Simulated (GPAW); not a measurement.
Runs of GPAW 26.7.0 on CuO (Tenorite). The structure is monoclinic, space group Cc (No. 9). The conventional cell has a = 4.689 Å, b = 3.427 Å, c = 5.132 Å, α = 90.00°, β = 99.65°, γ = 90.00°. Cu (site symmetry 1) is surrounded by 4 O at 1.91 to 2.02 Å. O (site symmetry 1) is surrounded by 4 Cu at 1.91 to 2.02 Å. 

| task | level | potentials or basis | U | k mesh | cutoff (eV) | ranks | maxiter | band path | band points | convergence | mesh quality | gap on the mesh (eV) | pressure (GPa) | V0 of scaled cells (Å³/atom) | B0 (GPa) | largest force (eV/Å) |
| --- | --- | --- | --- | --- | --- | --- | --- | --- | --- | --- | --- | --- | --- | --- | --- | --- |
| equation of state | PBEsol | PAW data sets generated in the run's folder for this functional, pw | - | 10 × 10 × 5 | 800 | 4 | 150 | - | - | - | not flagged | - | - | (b) | 183 | - |
| equation of state | LDA | the program's PAW data sets (release 1.2.1) made for this functional, pw | - | 6 × 6 × 4 | 800 | 4 | 150 | - | - | - | coarse | - | - | 9.78 | 205 | - |
| band structure | PBEsol | PAW data sets generated in the run's folder for this functional, pw | - | 6 × 6 × 4 | 800 | - | 150 | GYFLI,I1ZF1,YX1,XGN,MG | 60 | - | coarse | - | -0.1 | - | - | 0.79 |
| band structure | LDA | the program's PAW data sets (release 1.2.1) made for this functional, pw | - | 6 × 6 × 4 | 800 | - | 150 | GYFLI,I1ZF1,YX1,XGN,MG | 60 | - | coarse | - | -8.0 | - | - | 0.79 |
| single point | LDA+U | the program's PAW data sets (release 1.2.1) made for this functional, pw | Cu d U = 4.5 eV | 8 × 8 × 4 | 600 | - | 120 | - | - | default | not flagged | none | -13.1 | - | - | 0.73 |
| single point | PBEsol | PAW data sets generated in the run's folder for this functional, pw | - | 10 × 10 × 5 | 800 | - | 150 | - | - | - | not flagged | none | -0.1 | - | - | (a) |

Alike in all rows: no spin polarisation; cell as given; smearing fermi-dirac 0.05 eV.

**Question.** Fill in the values left out.

**Answer.** (a) 0.80; (b) 10.20.

Caveats: some runs use coarse meshes; the run has no spin polarisation; semilocal functionals often make such compounds metallic where correlation or magnetic order opens a gap, which also shifts bond lengths (some runs); the cell was scaled at fixed shape and fractional positions, which overstates the stiffness of a crystal with free parameters, most of all of layers and chains (some runs); the cutoff is short for stress and forces, so pressures can be off by a GPa or more (some runs); U without spin polarisation on a metal has little footing (some runs).

A k mesh can miss the band edges.

A gap of «none» marks a metal or a gap under the smearing width.

Not every run made on this cell is shown here.

Wall times with 4 atoms in the input: PBEsol band structure, 2.2 min on one thread; LDA band structure, 2.3 min on one thread; LDA+U single point, 2.5 min on one thread; LDA equation of state, 2.7 min on 4 MPI ranks; PBEsol single point, 6.5 min on one thread; PBEsol equation of state, 9.6 min on 4 MPI ranks. They ran on Arm Neoverse V1 or Arm Neoverse V2. Each time covers all that its run computed. The hosts were shared with other jobs, which can slow a run.
